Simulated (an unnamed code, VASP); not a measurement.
**Two plane-wave programs on HgSe**

File INCAR:

```
  PREC = Accurate
  ENCUT = 520
  EDIFF = 1E-6
  ISMEAR = 0
  SIGMA = 0.019000000000000003
  LREAL = False
  LASPH = True
  NELM = 100
  ALGO = Normal
  ISIF = 2
  LWAVE = False
  LCHARG = False
  GGA = PE
```

The input KPOINTS:

```
Automatic mesh
0
Gamma
  8 8 8
```

POSCAR

```
HgSe
1.0
    0.0000000000      3.0390000000      3.0390000000
    3.0390000000      0.0000000000      3.0390000000
    3.0390000000      3.0390000000      0.0000000000
Hg Se
1 1
Direct
    0.0000000000      0.0000000000      0.0000000000
    0.7500000000      0.7500000000      0.7500000000
```

Contents of input.yaml:

```yaml
crystal:
  lattice:
    - [0.0, 3.039, 3.039]
    - [3.039, 0.0, 3.039]
    - [3.039, 3.039, 0.0]
  atoms:
    - { symbol: Hg, position: [0.0, 0.0, 0.0] }
    - { symbol: Se, position: [0.75, 0.75, 0.75] }
hamiltonian:
  xc: pbe
  pseudopotentials: { kind: paw }
kpoints:
  mp_grid: { grid: [8, 8, 8] }
scf:
  occupations: { method: gaussian, width: 0.019 }
output:
  forces: true
  stress: true
  eigenvalues: true
```

Alike in both runs: task single point; functional PBE; k mesh 8 × 8 × 8; occupations gaussian, width 0.019 eV; no spin polarisation.

|  | VASP | unnamed code |
| --- | --- | --- |
| version | VASP 6.6.1 | unnamed code |
| potentials or method | VASP PAW PBE potentials, release 64 (Hg, Se) | unnamed-code PAW |
| plane-wave cutoff (eV) | 520 | 420 |
| valence electrons in the cell | 18 | 36 |

```tsv
	VASP	unnamed code	unnamed code less VASP
gap on the k mesh at the Fermi level (eV)	none	none	-
pressure (GPa)	5.0	4.7	-0.32
```

A gap of «none» marks a metal or a gap that the smearing closes. The two sets of potentials don't hold the same shells in valence.

The runs have no spin-orbit coupling, so splittings on Hg are missing.

Run times:

|  | VASP | unnamed code |
| --- | --- | --- |
| wall time | not given | 2.6 s |
| run on | 1 core | 2 threads |
| processor | Intel Xeon 6975P-C (Granite Rapids) | Intel Xeon at 2.5 GHz (Skylake/Cascade Lake) |
| launch command | `mpirun -np 1 vasp_std > vasp.out` | `dft run input.yaml --threads 2 --pin off --max-ram 5632MiB --backend cpu --events-out ev --progress --plain --runs-dir out` |

Each time is that of a single run on a host shared with other jobs, which can slow it. A run may also have computed things that aren't shown. The unnamed code was a development build. These times show the scale of the cost.
